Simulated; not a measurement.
Input and command of a calculation (plane waves; scalar-relativistic PAW potentials unless the input names others):

```yaml
crystal:
  lattice:
    - [1.72456403, 0.0, 0.0]
    - [0.0, 1.72456403, 0.0]
    - [0.0, 0.0, 1.72456403]
  atoms:
    - { symbol: K, position: [0.0, 0.0276162144, 0.0] }
    - { symbol: F, position: [0.5, 0.5, 0.5] }
basis:
  ecutwfc: 420
kpoints:
  mp_grid: { grid: [8, 8, 8] }
hamiltonian:
  xc: pbe
scf:
  occupations: { method: gaussian, width: 0.02 }
  max_iter: 80
output:
  forces: true
  eigenvalues: true
  stress: true
```

```bash
dft run input.yaml --threads 1 --pin off --max-ram 1331MiB --backend cpu --events-out ev --progress --plain --runs-dir out
```

Abridged log:
```
Pseudopotentials: kind: paw
Pseudopotential: K, paw, valence charge 9, recommended cutoff 420 eV (normal)
Pseudopotential: F, paw, valence charge 7, recommended cutoff 420 eV (normal)
Functional definition: PBE
Crystal: 2 atoms, lattice volume = 5.129 Å³
Basis set: ecut = 420 eV, 93 PW (Γ), exchange–correlation on 24×24×24 points (8 copies of the dense FFT grid, shifted against one another)
Bands: 12, of which v1, the nominal top of the filled ones, is band 8 counted from 1 (7 counted from 0)
Symmetry: 8 space group operations
Space group: P4mm (ITA 99), of the structure as read, at distance tolerance 1.7e-5 Å
k-points: 75 of 512 (time reversal used)
Initial density: superposition of atomic densities (neutral atoms: chi_scale 0, normalization atom), corrected by the library's trained network
Initial wavefunctions: pseudopotential atomic-orbital guess
Functional: x = pbe(κ = 0.804, μ = 0.21951497), c = pbe(β = 0.06672455)
SCF iter   1: F=—  HF=-2325.168292 eV  |F-HF|=—  |Δ(HF+E_count)|=         —  Δρ=3.36e0  dr2=1.73e2  ethr=1.77e-3  ⟨swp⟩=6.8  Hψ=6173  notcnv=0
SCF iter   2: F=—  HF=-2267.998417 eV  |F-HF|=—  |Δ(HF+E_count)|=    5.72e1  Δρ=1.04e0  dr2=1.06e1  ethr=1.77e-3  ⟨swp⟩=8.4  Hψ=5593  notcnv=0  defer=12
SCF iter   3: F=—  HF=-2267.837597 eV  |F-HF|=—  |Δ(HF+E_count)|=   1.61e-1  Δρ=2.80e-1  dr2=7.09e-1  ethr=1.77e-3  ⟨swp⟩=5.3  Hψ=3113  notcnv=0  defer=18
SCF iter   4: F=—  HF=-2268.484814 eV  |F-HF|=—  |Δ(HF+E_count)|=   6.47e-1  Δρ=3.26e-2  dr2=2.24e-2  ethr=1.77e-3  ⟨swp⟩=4.3  Hψ=2439  notcnv=0  defer=7
SCF iter   5: F=—  HF=-2268.478845 eV  |F-HF|=—  |Δ(HF+E_count)|=   5.97e-3  Δρ=4.93e-3  dr2=3.73e-4  ethr=1.40e-4  ⟨swp⟩=4.2  Hψ=2183  notcnv=0  defer=5
SCF iter   6: F=—  HF=-2268.478893 eV  |F-HF|=—  |Δ(HF+E_count)|=   4.79e-5  Δρ=1.27e-3  dr2=1.49e-5  ethr=2.33e-6  ⟨swp⟩=3.2  Hψ=1967  notcnv=0  defer=5
SCF iter   7: F=—  HF=-2268.478359 eV  |F-HF|=—  |Δ(HF+E_count)|=   5.33e-4  Δρ=5.23e-4  dr2=6.48e-6  ethr=9.32e-8  ⟨swp⟩=2.7  Hψ=1633  notcnv=0  defer=5
SCF iter   8: F=-2268.478357 eV  HF=-2268.478357 eV  |F-HF|=9.44e-9  |Δ(HF+E_count)|=   2.56e-6  Δρ=5.41e-5  dr2=3.24e-8  ethr=6.25e-10  ⟨swp⟩=9.1  Hψ=7802  notcnv=0
SCF 1 converged in 8 iterations: F = -2268.478357 eV  dr2 = 3.24e-8
SCF converged after 8 iterations
Free energy (F): -2268.478357 eV
Harris-Foulkes:  -2268.478357 eV  (|F-HF|=9.44e-9)
Internal energy: -2268.478357 eV  (E = F + TS)
E sigma→0 (E₀):  -2268.478357 eV
Fermi energy:    59.368395 eV
--- Forces (eV/Å), atoms counted from 1 ---
  atom   1  K      0.00000000    -8.83535873     0.00000000
  atom   2  F      0.00000000     8.83526096     0.00000000
--- Stress (GPa, compression-positive) ---
     4612.895673       0.000000       0.000000
        0.000000    4566.761821       0.000000
        0.000000       0.000000    4612.895673
  P = ⅓ Tr σ = 4597.5177 GPa (45975.177 kbar)
```

The run was meant for a cell not far from equilibrium. What should be changed?

The fault is a lattice far too small (lattice vectors times 0.529). Setting it back cures it. The run converged all the same, with an energy at zero smearing 40.1 eV/atom above the reference's, pressure 4597.52 GPa, largest force 8.835 eV/Å, no gap on the mesh, so convergence alone doesn't show that an input is right. A reference run of the cell with lattice vectors 3.2590 0.0000 0.0000; 0.0000 3.2590 0.0000; 0.0000 0.0000 3.2590 Å and the atoms in their places converged with pressure 0.10 GPa, largest force 0.066 eV/Å, gap on the mesh 6.27 eV.

Cost: of two timed runs behind this (inputs of 2 atoms), the shorter needed 3 s of wall time and the longer 4.7 s, on one thread (processor not recorded). Among them: PBE single point, 4.7 s. The program was a development build.
